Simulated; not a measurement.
**Does relaxation matter for the field gradients of ScF3 with Sn replacing Sc?**

Start: a supercell of ScF3 (space group R-3c) built from an entry of the Crystallography Open Database (COD; perhaps a calculated or model structure), with all atoms left at the host's positions.

Space group R-3:H (No. 148); a = 10.4889, c = 14.1092 Å, γ = 120.00°.

```
site  Wyckoff  site symmetry       x       y       z
  Sn       3b            -3.  0.0000  0.0000  0.5000
 Sc2       9d             -1  0.8333  0.1667  0.1667
 Sc5       3a            -3.  0.0000  0.0000  0.0000
 Sc6       9e             -1  0.1667  0.8333  0.3333
  F9      18f              1  0.8333  0.9678  0.4167
 F10      18f              1  0.0000  0.8012  0.7500
 F11      18f              1  0.8333  0.4678  0.4167
 F12      18f              1  0.3333  0.9678  0.4167
```

One atom of each set is listed; the run and its k-mesh use a cell of 32 atoms with edges of 7.67, 7.67, 7.67 Å.

The numbers come from a DFT calculation (PBE, plane waves and PAW, scalar-relativistic, 420 eV cutoff, Γ-centred 3×3×3 k-points, Fermi–Dirac smearing 0.01 eV, cell charge +1).

The largest force at the start is 1.1 eV/Å. Relaxing the ions at fixed cell moves them by 0.166 Å at most (atom 25, F) and 0.103 Å rms.

| site | moved (Å) | first shell before | first shell after | V_zz before (10²¹ V/m²) | η before |
| --- | --- | --- | --- | --- | --- |
| Sn | 0.000 | 6 F at 1.99 Å | 6 F at 1.99 Å | -2.13 | 0.00 |
| Sc2 | 0.000 | 6 F at 1.99 Å | 6 F at 2.01–2.04 Å | -1.00 | 0.44 |
| Sc5 | 0.000 | 6 F at 1.99 Å | 6 F at 2.03 Å | -0.88 | 0.00 |
| Sc6 | 0.000 | 6 F at 1.99 Å | 6 F at 2.00–2.09 Å | 2.52 | 0.41 |
| F9 | 0.166 | 1 Sn at 1.99 Å, 1 Sc at 1.99 Å, angle 149° | 1 Sn at 1.99 Å, 1 Sc at 2.09 Å, angle 140° | 13.42 | 0.10 |
| F10 | 0.097 | 2 Sc at 1.99 Å, angle 149° | 2 Sc at 2.00–2.04 Å, angle 144° | 5.01 | 0.27 |
| F11 | 0.094 | 2 Sc at 1.99 Å, angle 149° | 2 Sc at 2.01–2.03 Å, angle 144° | 4.95 | 0.18 |
| F12 | 0.106 | 2 Sc at 1.99 Å, angle 149° | 2 Sc at 2.00–2.04 Å, angle 143° | 4.99 | 0.24 |

(1) How do the gradients change?

Results:

(1) 

```tsv
site	V_zz after	η after	change of V_zz
Sn	-0.93	0.00	+1.20
Sc2	-1.44	0.29	-0.44
Sc5	-0.36	0.00	+0.52
Sc6	4.62	0.09	+2.10
F9	13.16	0.18	-0.26
F10	5.36	0.32	+0.35
F11	5.28	0.22	+0.33
F12	5.34	0.28	+0.35
```

The largest change of V_zz is on Sc6, from 2.52 to 4.62. In per cent, |V_zz| changes by -56 on Sn, -60 to +83 on Sc, -2 to +7 on F (all sites that start above 0.5). Where |V_zz| stays above 0.1, η moves most on Sc6, from 0.41 to 0.09. The host's own positions weren't relaxed first, so part of the change far from the defect can be the host's relaxation.

The defect repeats with the cell of 32 atoms, so it feels its images: sites between two images don't show the values beside a lone defect, and zeros or small values of η there can come from the images' arrangement. F and Sc carry a gradient in the pure host already, so the values there aren't the defect's effect alone. A uniform background compensates the cell's charge. Without spin–orbit coupling (the program notes it for Sn) the gradients can shift by some per cent, and by up to a factor of two, as the program warns.
Before: The cell keeps the host's lattice, where the PBE pressure is 8 GPa (in a charged cell this depends on the convention for the mean potential). The neighbours have not yet relaxed around the defect (largest force 1.1 eV/Å), so a real crystal will differ.
After: The relaxation keeps the site symmetry -3 of the start, so the impurity can't leave its site; a start off the site could end lower.

Of two timed runs behind this (inputs of 32 atoms), the shorter took 2.6 min of wall time and the longer 5.8 min, on one thread of AMD EPYC (Zen 3). Launch command: `dft run input.yaml --threads 1 --pin off --max-ram 3072MiB --backend cpu --events-out ev --progress --plain --runs-dir out`. The machines were shared, and the program was a development build.
